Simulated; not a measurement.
**WSe2: substituted relatives**

The task here is to estimate one member of a computed series from the others.

Method: DFT PBEsol, scalar-relativistic, plane waves, PAW.

2 further runs of the same task are left out: 2 set aside as unsound or not needed.

### The system as given

The structure is hexagonal, space group P6_3/mmc (No. 194). Conventional cell: a = 3.271 Å, b = 3.271 Å, c = 13.224 Å, α = 90.00°, β = 90.00°, γ = 120.00°. W (site symmetry -6m2) is surrounded by 6 Se at 2.52 Å. Se (site symmetry 3m) is surrounded by 3 W at 2.52 Å.

Coordinates:

```
CELL_PARAMETERS angstrom
3.27110 0.00000 0.00000
-1.63555 2.83285 0.00000
0.00000 0.00000 13.22367
ATOMIC_POSITIONS crystal
W 0.66667 0.33333 0.75000
W 0.33333 0.66667 0.25000
Se 0.33333 0.66667 0.87661
Se 0.66667 0.33333 0.37661
Se 0.33333 0.66667 0.62339
Se 0.66667 0.33333 0.12339
```

It goes back to an entry of the Materials Project.

It is the result of an earlier relaxation at this level (volume 20.42 Å³/atom; gap on the mesh: 1.04 eV).

The first run:

Input file input.yaml:

```yaml
crystal:
  lattice:
    - [3.2271328519, 0.0, 0.0]
    - [-1.613566426, 2.7947790312, 0.0]
    - [0.0, 0.0, 13.0459467074]
  atoms:
    - { symbol: Mo, position: [0.6666666667, 0.3333333333, 0.75], spin: 1.0 }
    - { symbol: Mo, position: [0.3333333333, 0.6666666667, 0.25], spin: 1.0 }
    - { symbol: Se, position: [0.3333333333, 0.6666666667, 0.8766071965] }
    - { symbol: Se, position: [0.6666666667, 0.3333333333, 0.3766071965] }
    - { symbol: Se, position: [0.3333333333, 0.6666666667, 0.6233928035] }
    - { symbol: Se, position: [0.6666666667, 0.3333333333, 0.1233928035] }
basis:
  ecutwfc: 420
kpoints:
  mp_grid: { grid: [6, 6, 2] }
hamiltonian:
  xc: pbesol
scf:
  occupations: { method: gaussian, width: 0.1 }
  lower_state_search: "off"
output:
  forces: true
  stress: true
  eigenvalues: true
  populations: true
magnetization:
  spin_polarized: true
```

Started as:

```sh
$ dft run input.yaml --threads 1 --pin off --max-ram 2560MiB --backend cpu --events-out ev --progress --plain --runs-dir out
```

Among the steps run: Quick check of gap, pressure and forces (MoSe2); Full relaxation (MoSe2); Seeking the band edges (MoSe2).

One table of the session follows, with a row left open; its other results are not shown here.

| swap | volume (Å³/atom) | a (Å) | b (Å) | c (Å) | ΔH_f (eV/atom) |
| --- | --- | --- | --- | --- | --- |
| none | 20.42 | 3.271 | 3.271 | 13.224 | -0.595 |
| Se → S | 18.10 | 3.146 | 3.146 | 12.666 | -0.910 |
| W → Ta | 21.95 | 3.416 | 3.416 | 13.033 | -0.835 |
| W → V | 19.48 | 3.278 | 3.278 | 12.560 | -0.729 |
| W → Mo | ? | ? | ? | ? | ? |

Q: Estimate the row for W → Mo from the others.

**Answer.** volume (Å³/atom): 20.24; a (Å): 3.270; b (Å): 3.270; c (Å): 13.117; ΔH_f (eV/atom): -0.718. In the column «volume (Å³/atom)» it lies between W → V (19.48) and none (20.42).

Lengths are those of the computed cell. Gaps are Kohn-Sham gaps over the whole zone (d direct, i indirect). ΔH_f is taken against the elements in their standard states, computed with the same functional; temperature and zero-point motion are left out. Rows of earlier swaps come from the sessions before.

Limits of these values: Layers here are held mostly by dispersion, which this level lacks, so their spacing and the stiffness across them are unreliable there. Warnings in the runs' records: seeded moment not kept.

Cost: 9 timed runs behind this (inputs of 6 atoms) needed 9.1 s to 2 min of wall time each (median 32 s), on one thread of various Arm Neoverse and Intel Xeon processors. For example: PBEsol single point, 9.1 s; PBEsol cell relaxation (5 runs), 32 s to 2 min each. This isn't a like-for-like benchmark. The hosts were shared, and the program was a development build.
